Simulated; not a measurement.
**LiCd: frozen-core PAW against all-electron methods**

```yaml
crystal:
  lattice:
    - [0.00000, 3.33242, 3.33242]
    - [3.33242, 0.00000, 3.33242]
    - [3.33242, 3.33242, 0.00000]
  atoms:
    - { symbol: Li, position: [0.75000, 0.75000, 0.75000] }
    - { symbol: Li, position: [0.50000, 0.50000, 0.50000] }
    - { symbol: Cd, position: [0.25000, 0.25000, 0.25000] }
    - { symbol: Cd, position: [0.00000, 0.00000, 0.00000] }
```

Atom numbers follow the list: Li1, Li2, Cd3, Cd4.

Structure from Materials Project entry mp-1437 (possibly hypothetical), not relaxed further.

All numbers are computed: DFT, PBE, PAW with the program's default frozen-core files, scalar-relativistic; DFT, PBE, all-electron PAW with datasets made for the crystal, scalar-relativistic; DFT, PBE, all-electron LAPW, scalar-relativistic.

For PAW: a Γ-centred 11×11×11 k mesh, Fermi–Dirac smearing of 0.05 eV, cutoff 420 eV, no spin polarisation. The crystal-made all-electron datasets (AE datasets) take a cutoff of 240 eV at this cell. LAPW targets a basis error of 1 meV/atom. The runs share mesh, smearing and spin set-up. Plane-wave (PAW) pressures include the program's estimate of the Pulay term.

Stress and pressure are positive in compression.

Levels count from the Fermi level.

```json
{"quantity": "pressure (GPa)", "PAW": "1.16", "AE datasets": "1.16", "LAPW": "1.16"}
{"quantity": "highest filled level at X (eV)", "PAW": "-0.877", "AE datasets": "-0.877", "LAPW": "-0.877"}
{"quantity": "lowest empty level at X (eV)", "PAW": "2.397", "AE datasets": "2.397", "LAPW": "2.397"}
{"quantity": "highest filled level at Γ (eV)", "PAW": "-7.086", "AE datasets": "-7.085", "LAPW": "-7.085"}
{"quantity": "lowest empty level at Γ (eV)", "PAW": "3.343", "AE datasets": "3.343", "LAPW": "3.343"}
{"quantity": "highest filled level at U (eV)", "PAW": "-0.329", "AE datasets": "-0.329", "LAPW": "-0.329"}
{"quantity": "lowest empty level at U (eV)", "PAW": "2.538", "AE datasets": "2.537", "LAPW": "2.537"}
```

Time and hardware: 3 timed runs behind this (inputs of 4 atoms) needed 11 to 26 s of wall time each, on one thread (processor not recorded). The program was a development build.
